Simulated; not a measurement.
MoW under changes of volume

One of the cells (15.831 Å³/atom); the others are scaled copies at fixed shape and fractional positions:

```xyz
2
Lattice="1.5793 -2.2343 0.0000 1.5793 2.2343 0.0000 0.0000 0.0000 4.4866" Properties=species:S:1:pos:R:3 pbc="T T T"
W     1.5793    0.0000    2.2433
Mo    0.0000    0.0000    0.0000
```

The cell comes from a database or a generator and needn't be the stable form of this composition.

| Item | Value |
| --- | --- |
| Program | unnamed code |
| Functional | r2SCAN |
| Potentials or basis | built-in PAW |
| Cutoff | 500 eV (not typed: the program's choice for these potentials) |
| k mesh | 10 × 10 × 6 |
| Occupations | fermi-dirac, width 0.05 eV |
| Spin | no spin polarisation |

```tsv
volume (Å³/atom)	energy over the lowest point (meV/atom)	pressure (GPa)
14.881	?	?
15.198	21.62	12.2
15.515	4.45	5.4
15.831	0.00	-0.7
16.148	7.01	-6.3
16.465	24.39	-11.3
16.781	51.15	-15.8
```

Task: What does the run at 14.881 Å³/atom give?

Result: Energy over the lowest point 52.93 meV/atom; pressure 19.7 GPa.

Worked out: A Birch-Murnaghan fit of order 3 (a polynomial in V^(-2/3)) to the other rows has its minimum at 15.79 Å³/atom with B0 = V·E''(V) = 293 GPa and B' = 4.0 at fixed shape and positions, which overstates the stiffness. It gives 52.81 meV/atom at 14.881 Å³/atom, against the run's 52.93, and -dE/dV = 19.6 GPa, against 19.7.

Energies are extrapolated to zero smearing.

Caveats: the PAW data sets come from PBE, with cores solved anew for the run's functional, which leaves a small shift of forces and pressure.

Time and hardware: 7 timed runs behind this (r2SCAN single point; inputs of 2 atoms) needed 6.1 to 8.9 s of wall time each (median 7.9 s), on one thread of Intel Xeon at 2.3 GHz. Launch command: `dft run input.yaml --threads 1 --pin off --max-ram 3584MiB --backend cpu --events-out ev --progress --plain --runs-dir out`. The hosts were shared, so the times are rough. The program was a development build.
